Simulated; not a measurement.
# A run on RbBiS₂ that went wrong

Intended: RbBiS₂, PBE, plane waves and PAW. The input:

```yaml
crystal:
  lattice:
    - [2.0777462497, 1.1995873565, 7.7138507883]
    - [-2.0777462497, 1.1995873565, 7.7138507883]
    - [0.0, -2.3991747131, 7.7138507883]
  atoms:
    - { symbol: Rb, position: [0.5, 0.5, 0.5] }
    - { symbol: Bi, position: [0.0, 0.0, 0.0] }
    - { symbol: S, position: [0.73384964, 0.73384964, 0.73384964] }
    - { symbol: S, position: [0.26615036, 0.26615036, 0.26615036] }
basis:
  ecutwfc: 110
kpoints:
  mp_grid: { grid: [9, 9, 9] }
hamiltonian:
  xc: pbe
scf:
  occupations: { method: gaussian, width: 0.02 }
output:
  forces: true
  stress: true
  eigenvalues: true
```

From the log (HF is the Harris–Foulkes energy, dr2 the density residual in eV):

```text
basis.fft_grid_basis auto: the FFT boxes are laid along the combinations [[1, 0, -1], [0, 1, -1], [0, 0, 1]] of the cell's own vectors, 4.155, 4.155 and 8.078 Å long. The dense box has 15×15×30 points. Along the cell's own vectors, as sized, it would have 30×30×30, 4.00 times as many. Of the 12 symmetry operations that the crystal satisfies within crystal.symmetry.tolerance (time reversal apart …
Pseudopotential: Rb, paw, valence charge 9, recommended cutoff 420 eV (normal)
Pseudopotential: Bi, paw, valence charge 15, recommended cutoff 420 eV (normal)
Pseudopotential: S, paw, valence charge 6, recommended cutoff 420 eV (normal)
Crystal: 4 atoms, lattice volume = 115.358 Å³
Basis set: ecut = 110 eV, 313 PW (Γ), FFT grids on a1−a3, a2−a3, a3, exchange–correlation on 30×30×60 points (8 copies of the dense FFT grid, shifted against one another)
Bands: 22, of which v1, the nominal top of the filled ones, is band 18 counted from 1 (17 counted from 0)
Symmetry: 12 space group operations
Space group: R-3m (ITA 166), of the structure as read, at distance tolerance 4.9e-5 Å
k-points: 85 of 729
Initial density: superposition of atomic densities, corrected by the library's trained network
SCF iter   1: HF=-17250.720829 eV  Δρ=4.11e-1  dr2=1.56e2
SCF iter   2: HF=-17194.712039 eV  Δρ=2.00e-1  dr2=3.01e1
SCF iter   3: HF=-17180.308317 eV  Δρ=2.15e-2  dr2=5.41e-1
SCF iter   4: HF=-17180.231473 eV  Δρ=1.62e-2  dr2=9.23e-1
   ...
SCF iter  10: HF=-17179.967778 eV  Δρ=5.13e-5  dr2=2.43e-6
SCF iter  11: HF=-17179.967778 eV  Δρ=1.78e-5  dr2=3.08e-7
SCF iter  12: F=-17179.967778 eV  HF=-17179.967778 eV  Δρ=7.29e-6  dr2=5.04e-8
SCF 1 converged in 12 iterations: F = -17179.967778 eV  dr2 = 5.04e-8
SCF converged after 12 iterations
Free energy (F): -17179.967778 eV
E sigma→0 (E₀):  -17179.967778 eV
Fermi energy:    5.995756 eV
--- Forces (eV/Å), atoms counted from 1 ---
  atom   1  Rb    -0.00000000    -0.00000000    -0.00000000
  atom   2  Bi     0.00000000     0.00000000    -0.00000000
  atom   3  S      0.00000000     0.00000000    -0.30550315
  atom   4  S      0.00000000    -0.00000000     0.30550315
--- Stress (GPa, compression-positive) ---
       -4.495323       0.000000       0.000000
        0.000000      -4.495323       0.000000
        0.000000       0.000000      -8.518867
  P = ⅓ Tr σ = -5.8365 GPa (-58.365 kbar)
```

Task: Which fault does the input hold?
A. No empty bands beside a smearing
B. A cutoff far under the potentials' need
C. An atom listed twice
D. Too few SCF iterations allowed
E. Cartesian positions typed as fractional ones

Result: B. The plane waves can't represent the pseudo-wavefunctions. The cure is the recommended cutoff.

Mended input, as a difference:

```diff
 basis:
-  ecutwfc: 110
+  ecutwfc: 420
```

The mended run converges, with a pressure of 1.01 GPa, a largest force of 0.092 eV/Å, a gap on the mesh of 1.39 eV. The faulty run's energy lay 72.80 eV per atom higher.

Of two timed runs behind this (PBE single point; inputs of 4 atoms), the shorter needed 3 s of wall time and the longer 13 s, on 2 threads (processor not recorded). The program was a development build.
